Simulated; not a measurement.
Runs of the program on CaGa2. The structure is hexagonal, space group P6/mmm (No. 191). The conventional cell has a = 4.239 Å, b = 4.239 Å, c = 4.416 Å, α = 90.00°, β = 90.00°, γ = 120.00°. Ga (site symmetry -6m2) has 3 Ga at 2.45 Å as nearest neighbours. Ca (site symmetry 6/mmm) is surrounded by 12 Ga at 3.30 Å. The cell comes from a database or a generator and needn't be the stable form of this composition.

| task | level | spin | cell | cutoff (eV) | points for each segment of the path | gap on the mesh (eV) | pressure (GPa) | relaxed volume (Å³/atom) |
| --- | --- | --- | --- | --- | --- | --- | --- | --- |
| relaxation of cell and atoms | PBEsol | off | relaxed | 420 | - | none | 0.0 | 21.28 |
| band structure | PBEsol | SOC, no magnetisation | as given | 420 | 14 | none | -1.1 | - |
| band structure | PBEsol | off | as given | 420 | 14 | none | -1.1 | - |
| relaxation of cell and atoms | BLYP | off | relaxed | 420 | - | none | 0.0 | 24.66 |
| relaxation of cell and atoms | revPBE | off | relaxed | 420 | - | none | 0.0 | (a) |
| relaxation of cell and atoms | r2SCAN | off | relaxed | 500 | - | none | 0.0 | (b) |
| relaxation of cell and atoms | LDA | off | relaxed | 420 | - | none | 0.0 | 20.33 |
| relaxation of cell and atoms | RPBE | off | relaxed | 420 | - | none | 0.0 | 24.33 |

Alike in all rows: potentials or basis built-in PAW; k mesh 7 × 7 × 6; smearing fermi-dirac 0.05 eV.

**Question.** Fill in the values left out.

**Answer.** (a) 24.04; (b) 22.93.

Caveats: the PAW data sets come from PBE, with cores solved anew for the run's functional, which leaves a small shift of forces and pressure; the plane-wave basis is chosen anew once the cell has moved, so the energies of steps on either side of that aren't comparable (some runs).

A k mesh can miss the band edges, and rows without SOC leave out spin-orbit coupling on Ga.

A gap of «none» marks a metal or a gap under the smearing width.

Runs at the PBE level aren't shown here.

Timing: 8 timed runs behind this (inputs of 3 atoms) needed 5.2 to 76 s of wall time each (median 9.5 s), on 2 threads of AMD EPYC 7571 or Intel Xeon Platinum 8488C (Sapphire Rapids). For example: BLYP cell relaxation, 5.2 s; revPBE cell relaxation, 8.2 s; RPBE cell relaxation, 8.7 s; PBEsol band structure, 10 s; r2SCAN cell relaxation, 11 s; PBEsol band structure with spin-orbit coupling, 76 s. Launch command: `dft run input.yaml --threads 2 --pin off --max-ram 5632MiB --backend cpu --events-out ev --progress --plain --runs-dir out`. Each time covers all that its run computed. The hosts were shared, and the program was a development build.
